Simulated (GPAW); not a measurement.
## ZnCdSe2 in GPAW: the effect of functional

Crystal: ZnCdSe2.

```
CELL_PARAMETERS angstrom
4.15045 0.00000 0.00000
0.00000 4.15045 0.00000
0.00000 0.00000 5.96197
ATOMIC_POSITIONS crystal
Cd 0.00000 0.00000 0.00000
Se 0.50000 0.00000 0.27392
Se 0.00000 0.50000 0.72608
Zn 0.50000 0.50000 0.50000
```

The cell comes from a database or a generator and needn't be the stable form of this composition.

Alike in all runs:

- Program: GPAW 26.7.0
- Task: band structure
- Cutoff: 600 eV
- Basis: pw
- k mesh: 5 × 5 × 4
- Occupations: fermi-dirac, width 0.05 eV
- Spin: no spin polarisation

```csv
functional,potentials or basis,gap on the mesh (eV),pressure (GPa),largest force (eV/Å)
LDA,the program's PAW data sets (release 1.2.1) made for this functional,0.52,-3.5,0.07
PBEsol,PAW data sets generated in the run's folder for this functional,0.66,-1.4,0.07
RPBE,the program's PAW data sets (release 1.2.1) made for this functional,?,?,?
revPBE,the program's PAW data sets (release 1.2.1) made for this functional,0.91,3.1,0.06
BLYP,PAW data sets generated in the run's folder for this functional,0.72,4.5,0.02
r2SCAN,GPAW PAW data sets (gpaw-data 1.2.1),1.28,-0.3,0.01
```

Task: What does the run with functional RPBE give?

Result: gap on the mesh 0.95 eV; pressure 3.7 GPa; largest force 0.07 eV/Å.

Caveats: the PAW data sets were made with another functional, which shifts forces and pressure a little (some runs).

Runs at the PBE level aren't shown here.

Wall times with 4 atoms in the input: LDA band structure, 3.7 min; revPBE band structure, 3.8 min; PBEsol band structure, 3.8 min; RPBE band structure, 3.9 min; BLYP band structure, 4.6 min; r2SCAN band structure, 10 min. They ran on one thread of Arm Neoverse V1. The times give a sense of scale, and aren't a controlled comparison. The hosts were shared with other jobs.
